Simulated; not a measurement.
Here is a calculation.

File input.yaml:

```yaml
crystal:
  lattice:
    - [3.6613, 0.0, 0.0]
    - [-1.83065, 3.1707788109, 0.0]
    - [0.0, 0.0, 5.3562]
  atoms:
    - { symbol: Se, position: [0.6666666667, 0.3333333333, 0.75] }
    - { symbol: Se, position: [0.3333333333, 0.6666666667, 0.25] }
    - { symbol: Ni, position: [0.0, 0.0, 0.5], spin: 1.0 }
    - { symbol: Ni, position: [0.0, 0.0, 0.0], spin: 1.0 }
hamiltonian:
  xc: pbe
  pseudopotentials: { kind: paw }
magnetization:
  spin_polarized: true
kpoints:
  mp_grid: { grid: [8, 8, 5] }
scf:
  occupations: { method: gaussian, width: 0.03 }
output:
  forces: true
  stress: true
  eigenvalues: true
  write_density: true
  write_potential: true
  elf: true
  volumetric_format: npy
```

Potentials or basis: built-in PAW.

Launch:

```bash
$ dft run input.yaml --threads 2 --pin off --max-ram 5632MiB --backend cpu --events-out ev --progress --plain --runs-dir out
```

(1) Estimate the net moment.

(2) Estimate the pressure.

(3) Predict the band gap on the k mesh.

(4) Predict the absolute moment.

Results:

(1) 0.00 μB per cell.

(2) -0.2 GPa.

(3) none (metal or under the smearing width).

(4) 0.00 μB per cell.

Caveat: the starting moments weren't kept.

The PBE single point behind this (4 atoms in its input) took 6.1 s of wall time on 2 threads of Intel Xeon 6975P-C (Granite Rapids), with a peak memory of 0.51 GiB. The host was shared, and the program was a development build.
